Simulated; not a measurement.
TiCd under changes of volume

One of the cells (18.878 Å³/atom); the others are scaled copies at fixed shape and fractional positions:

```
CELL_PARAMETERS angstrom
2.90400 0.00000 0.00000
0.00000 2.90400 0.00000
0.00000 0.00000 8.95400
ATOMIC_POSITIONS crystal
Cd 0.50000 0.00000 0.87000
Cd 0.00000 0.50000 0.13000
Ti 0.50000 0.00000 0.39200
Ti 0.00000 0.50000 0.60800
```

```yaml
Program: an electronic-structure code
Functional: PBE
Potentials_or_basis: built-in PAW
Cutoff: "420 eV (not typed: the program's choice for these potentials)"
k_mesh: 9 × 9 × 3
Occupations: fermi-dirac, width 0.05 eV
Spin: no spin polarisation
```

| volume (Å³/atom) | energy over the lowest point (meV/atom) | pressure (GPa) | largest force (eV/Å) |
| --- | --- | --- | --- |
| 17.745 | 33.14 | 8.1 | 0.376 |
| 18.123 | 17.10 | 5.6 | 0.285 |
| 18.500 | 6.60 | 3.4 | 0.284 |
| 18.878 | 1.07 | 1.4 | 0.284 |
| 19.255 | 0.00 | -0.4 | 0.285 |
| 19.633 | 2.93 | -2.0 | 0.286 |
| 20.010 | ? | ? | ? |

Q: What does the run at 20.010 Å³/atom give?

A: Energy over the lowest point 9.45 meV/atom; pressure -3.5 GPa; largest force 0.287 eV/Å.

Worked out: A Birch-Murnaghan fit of order 3 (a polynomial in V^(-2/3)) to the other rows has its minimum at 19.16 Å³/atom with B0 = V·E''(V) = 89 GPa and B' = 4.4 at fixed shape and positions, which overstates the stiffness. It gives 9.45 meV/atom at 20.010 Å³/atom, against the run's 9.45, and -dE/dV = -3.5 GPa, against -3.5.

Energies are extrapolated to zero smearing.

Timing: 7 timed runs behind this (PBE single point; inputs of 4 atoms) took 2.3 to 4.7 s of wall time each (median 2.9 s), on 2 threads of Intel Xeon at 2.7 GHz. Launch command: `dft run input.yaml --threads 2 --pin off --max-ram 5120MiB --backend cpu --events-out ev --progress --plain --runs-dir out`. The hosts were shared, and the program was a development build.
